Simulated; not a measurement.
**Trial inputs on NiBr₂**

All trials start from this input:

```yaml
crystal:
  lattice:
    - [1.8328565302, 1.0582002111, 6.5357742117]
    - [-1.8328565302, 1.0582002111, 6.5357742117]
    - [0.0, -2.1164004221, 6.5357742117]
  atoms:
    - { symbol: Ni, position: [0.0, 0.0, 0.0], spin: 2.0 }
    - { symbol: Br, position: [0.26110778, 0.26110778, 0.26110778] }
    - { symbol: Br, position: [0.73889222, 0.73889222, 0.73889222] }
basis:
  ecutwfc: 420
kpoints:
  mp_grid: { grid: [6, 6, 6] }
hamiltonian:
  xc: pbe
scf:
  occupations: { method: gaussian, width: 0.1 }
  lower_state_search: "off"
output:
  forces: true
  stress: true
  eigenvalues: true
  populations: true
magnetization:
  spin_polarized: true
```

Command:

```bash
dft run input.yaml --threads 1 --pin off --max-ram 1331MiB --backend cpu --events-out ev --progress --plain --runs-dir out
```

The run converges in 12 SCF iterations on 32 irreducible k-points: pressure 0.43 GPa, largest force 0.056 eV/Å, gap on the sampled k-points 0.83 eV, cell moment 2.00 μB.

Settings here are deliberately varied, not converged. Each trial's input is given as a difference from the reference's; energies are extrapolated to zero smearing where there is one, and pressure is positive in compression.

Trial 1:

```diff
 crystal:
   atoms:
-    - { symbol: Ni, position: [0.0, 0.0, 0.0], spin: 2.0 }
-    - { symbol: Br, position: [0.26110778, 0.26110778, 0.26110778] }
-    - { symbol: Br, position: [0.73889222, 0.73889222, 0.73889222] }
+    - { symbol: Ni, position: [0.0, 0.0, 0.0], spin: 1.55 }
+    - { symbol: Br, position: [0.26110778, 0.26110778, 0.26110778], spin: 0.24 }
+    - { symbol: Br, position: [0.73889222, 0.73889222, 0.73889222], spin: 0.24 }
 kpoints:
-  mp_grid: { grid: [6, 6, 6] }
+  mp_grid: { grid: [3, 3, 3] }
```

The run converges in 11 SCF iterations on 6 irreducible k-points: energy 21.2 meV per atom above the reference, pressure 0.77 GPa, largest force 0.082 eV/Å, gap on the sampled k-points 0.88 eV, cell moment 2.00 μB.

Trial 2 (atoms moved):

```diff
 crystal:
   atoms:
-    - { symbol: Ni, position: [0.0, 0.0, 0.0], spin: 2.0 }
-    - { symbol: Br, position: [0.26110778, 0.26110778, 0.26110778] }
-    - { symbol: Br, position: [0.73889222, 0.73889222, 0.73889222] }
+    - { symbol: Ni, position: [0.0203679088, -0.0690713884, 0.0512388497], spin: 1.55 }
+    - { symbol: Br, position: [0.2726931643, 0.273528645, 0.2571442729], spin: 0.24 }
+    - { symbol: Br, position: [0.7534393143, 0.7057477431, 0.7351282943], spin: 0.24 }
 basis:
-  ecutwfc: 420
+  ecutwfc: 570
 kpoints:
-  mp_grid: { grid: [6, 6, 6] }
+  mp_grid: { grid: [3, 3, 3] }
```

The run converges in 19 SCF iterations on 14 irreducible k-points: energy 122 meV per atom above the reference, pressure 6.36 GPa, largest force 1.721 eV/Å, gap on the sampled k-points 0.73 eV, cell moment 2.00 μB.

Trial 3:

```diff
 crystal:
   atoms:
-    - { symbol: Ni, position: [0.0, 0.0, 0.0], spin: 2.0 }
-    - { symbol: Br, position: [0.26110778, 0.26110778, 0.26110778] }
-    - { symbol: Br, position: [0.73889222, 0.73889222, 0.73889222] }
+    - { symbol: Ni, position: [0.0, 0.0, 0.0], spin: 1.55 }
+    - { symbol: Br, position: [0.26110778, 0.26110778, 0.26110778], spin: 0.24 }
+    - { symbol: Br, position: [0.73889222, 0.73889222, 0.73889222], spin: 0.24 }
 basis:
-  ecutwfc: 420
+  ecutwfc: high
 hamiltonian:
+  hubbard: { sites: [{ species: Ni, l: d, u: 3.2, j: 0.62 }] }
 scf:
-  occupations: { method: gaussian, width: 0.1 }
+  occupations: { method: gaussian, width: 0.024 }
+  max_iter: 98
```

The program refuses the input:

```text
Error: YAML parse error: error: line 11 column 12: expected `<number> [<unit>]`, got `high`
```

Trial 4:

```diff
 crystal:
   atoms:
-    - { symbol: Ni, position: [0.0, 0.0, 0.0], spin: 2.0 }
-    - { symbol: Br, position: [0.26110778, 0.26110778, 0.26110778] }
-    - { symbol: Br, position: [0.73889222, 0.73889222, 0.73889222] }
+    - { symbol: Ni, position: [0.0, 0.0, 0.0], spin: 1.55 }
+    - { symbol: Br, position: [0.26110778, 0.26110778, 0.26110778], spin: 0.24 }
+    - { symbol: Br, position: [0.73889222, 0.73889222, 0.73889222], spin: 0.24 }
 scf:
+  conv_thr: 1.0e-08
+  max_iter: 89
```

The program refuses the input:

```text
Error: YAML parse error: error: line 19 column 3: unknown field `conv_thr`, expected one of max_iter, algorithm, n_extra_bands, self_checks, convergence, lower_state_search, omitted_lower_state_checks, lower_solution_reach, mixing, occupations, eigensolver, initial_density, exx
```

Trial 5:

```diff
 crystal:
   atoms:
-    - { symbol: Ni, position: [0.0, 0.0, 0.0], spin: 2.0 }
-    - { symbol: Br, position: [0.26110778, 0.26110778, 0.26110778] }
-    - { symbol: Br, position: [0.73889222, 0.73889222, 0.73889222] }
+    - { symbol: Ni, position: [0.0, 0.0, 0.0], spin: 1.55 }
+    - { symbol: Br, position: [0.26110778, 0.26110778, 0.26110778], spin: 0.24 }
+    - { symbol: Br, position: [0.73889222, 0.73889222, 0.73889222], spin: 0.24 }
 basis:
-  ecutwfc: 420
+  ecutwfc: 340
 kpoints:
-  mp_grid: { grid: [6, 6, 6] }
+  mp_grid: { grid: [3, 3, 3] }
 scf:
-  occupations: { method: gaussian, width: 0.1 }
+  occupations: { method: methfessel_paxton, width: 0.24 }
+  mixing: { algorithm: anderson, ndim: 1, beta: 0.01, preconditioner: none }
+  initial_density: { chi_scale: 0, normalization: atom }
+  convergence: { dr2_threshold: "1e-4 eV" }
+  max_iter: 80
```

It warns that the cutoff lies under the recommended one, 420 eV for these potentials; that the SCF threshold is loose for the forces; that the SCF threshold is loose for the stress. The run stops unconverged after 80 SCF iterations:

```text
Error: did not converge after 80 iterations: onsite_residual = 1.47e-1 (threshold 1.00e-4), under the density mixer `anderson`; raise `scf.max_iter`, which need not help a stalled SCF, or adjust the mixing (`scf.mixing`) or, under a smearing, its width (`scf.occupations.width`, in either direction: another width is another result) …
```

Next try, with these keys changed back:

```diff
 scf:
-  mixing: { algorithm: anderson, ndim: 1, beta: 0.01, preconditioner: none }
-  initial_density: { chi_scale: 0, normalization: atom }
```

The run converges in 10 SCF iterations on 6 irreducible k-points: energy 30.7 meV per atom above the reference, pressure 0.80 GPa, largest force 0.078 eV/Å, cell moment 2.01 μB. It warns that the cutoff lies under the recommended one, 420 eV for these potentials; that the SCF threshold is loose for the forces; that the state wasn't tested for a lower one; that the SCF threshold is loose for the stress.

Trial 6:

```diff
 crystal:
   atoms:
-    - { symbol: Ni, position: [0.0, 0.0, 0.0], spin: 2.0 }
-    - { symbol: Br, position: [0.26110778, 0.26110778, 0.26110778] }
-    - { symbol: Br, position: [0.73889222, 0.73889222, 0.73889222] }
+    - { symbol: Ni, position: [0.619, 0.322, 0.019], spin: 1.55 }
+    - { symbol: Br, position: [0.88010778, 0.58310778, 0.28010778], spin: 0.24 }
+    - { symbol: Br, position: [1.35789222, 1.06089222, 0.75789222], spin: 0.24 }
 basis:
-  ecutwfc: 420
+  ecutwfc: "22 Ha"
 kpoints:
-  mp_grid: { grid: [6, 6, 6] }
+  mp_grid: { kspacing: 1.0 }
 hamiltonian:
-  xc: pbe
+  xc: lda
 scf:
-  occupations: { method: gaussian, width: 0.1 }
+  occupations: { method: fermi_dirac, width: "3000 K" }
+  n_extra_bands: 2
+  max_iter: 100
+spin: 2
```

The program refuses the input:

```text
Error: YAML parse error: error: line 28 column 1: unknown field `spin`, expected one of crystal, accuracy, basis, kpoints, hamiltonian, magnetization, projection, total_charge, correlation, batch, efield, external_charges, scf, relax, neb, saddle, md, ramp, phonons, dielectric, real_time, elastic, magnetic_configurations, gw, evaluate, workflow, output, checkpoint, execution
```

Next try, without the unknown key:

```diff
-spin: 2
```

The run converges in 15 SCF iterations on 6 irreducible k-points: pressure -4.90 GPa, largest force 0.699 eV/Å, cell moment 1.24 μB. It warns that the bands leave little room for a larger moment.

Trial 7:

```diff
 crystal:
   atoms:
-    - { symbol: Ni, position: [0.0, 0.0, 0.0], spin: 2.0 }
-    - { symbol: Br, position: [0.26110778, 0.26110778, 0.26110778] }
-    - { symbol: Br, position: [0.73889222, 0.73889222, 0.73889222] }
+    - { symbol: Ni, position: [0.0, 0.0, 0.0], spin: 1.55 }
+    - { symbol: Br, position: [0.26110778, 0.26110778, 0.26110778], spin: 0.24 }
+    - { symbol: Br, position: [0.73889222, 0.73889222, 0.73889222], spin: 0.24 }
 kpoints:
-  mp_grid: { grid: [6, 6, 6] }
+  mp_grid: { grid: [1, 4, 7] }
 scf:
-  occupations: { method: gaussian, width: 0.1 }
+  occupations: { method: cold, width: 0.033 }
```

The run converges in 13 SCF iterations on 15 irreducible k-points: energy 4.41 meV per atom above the reference, pressure 0.45 GPa, largest force 0.057 eV/Å, gap on the sampled k-points 0.82 eV, cell moment 2.00 μB. It warns that the state wasn't tested for a lower one; that the mesh lowers the symmetry.

Trial 8:

```diff
 crystal:
   atoms:
-    - { symbol: Ni, position: [0.0, 0.0, 0.0], spin: 2.0 }
-    - { symbol: Br, position: [0.26110778, 0.26110778, 0.26110778] }
-    - { symbol: Br, position: [0.73889222, 0.73889222, 0.73889222] }
+    - { symbol: Ni, position: [0.0, 0.0, 0.0], spin: 1.55 }
+    - { symbol: Br, position: [0.26110778, 0.26110778, 0.26110778], spin: 0.24 }
+    - { symbol: Br, position: [0.73889222, 0.73889222, 0.73889222], spin: 0.24 }
-basis:
-  ecutwfc: 420
+basis: {}
```

The run converges in 12 SCF iterations on 32 irreducible k-points: the reference's energy to 0.01 meV per atom, pressure 0.43 GPa, largest force 0.056 eV/Å, gap on the sampled k-points 0.83 eV, cell moment 2.00 μB.